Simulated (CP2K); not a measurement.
The system is GaGeTe.

```
CELL_PARAMETERS angstrom
4.07217 0.00000 0.00000
-2.03608 3.52660 0.00000
-2.03608 -1.17553 12.00491
ATOMIC_POSITIONS crystal
Te 0.77273 0.88637 0.65910
Te 0.22727 0.11363 0.34090
Ge 0.35553 0.67776 0.03329
Ge 0.64447 0.32224 0.96671
Ga 0.49081 0.74541 0.23622
Ga 0.50919 0.25459 0.76378
```

The cell is a database's computed one.

Base run:

```yaml
Program: CP2K 2026.2
Functional: PBEsol
Potentials_or_basis: POTENTIAL_UZH Te GTH-SCAN-q6, Ge GTH-SCAN-q4, Ga GTH-SCAN-q13; DZVP-MOLOPT-SR-GTH basis
Density_cutoff: 6123 eV
k_mesh: 8 × 8 × 8
Occupations: fermi-dirac, width 0.05 eV
Spin: no spin polarisation
```

Its results: band gap on the k mesh 0.33 eV, direct; pressure -0.5 GPa; largest force 0.165 eV/Å.

The run is repeated on the same cell with these changes: potentials or basis from POTENTIAL_UZH Te GTH-SCAN-q6, Ge GTH-SCAN-q4, Ga GTH-SCAN-q13; DZVP-MOLOPT-SR-GTH basis to GTH_POTENTIALS Te GTH-BLYP-q6, Ge GTH-BLYP-q4, Ga GTH-BLYP-q13; DZVP-MOLOPT-SR-GTH basis; potentials from Te GTH-SCAN-q6 of POTENTIAL_UZH, Ge GTH-SCAN-q4 of POTENTIAL_UZH, Ga GTH-SCAN-q13 of POTENTIAL_UZH to Te GTH-BLYP-q6 of GTH_POTENTIALS, Ge GTH-BLYP-q4 of GTH_POTENTIALS, Ga GTH-BLYP-q13 of GTH_POTENTIALS. What comes out?

Band gap on the k mesh 0.25 eV, direct; pressure 0.4 GPa; largest force 0.197 eV/Å.

Caveats: the potentials were made for another functional, which shifts forces and pressure; spin-orbit coupling is left out, which moves the levels of the heavy elements; this functional lacks dispersion, which binds the layers, so the pressure and a relaxed spacing across them are unreliable; the basis of atomic orbitals isn't converged, which shifts pressures, moduli and gaps.

A k mesh can miss the band edges.

Not every run made on this cell is shown here.

Of two timed runs behind this (PBEsol single point; inputs of 6 atoms), the shorter needed 25 s of wall time and the longer 27 s, on 4 MPI ranks of Arm Neoverse V1. Launch command: `OMP_NUM_THREADS=1 mpirun -n 4 cp2k.psmp -i gagete_scf.inp -o gagete_scf.out`. The hosts were shared with other jobs, which can slow a run.
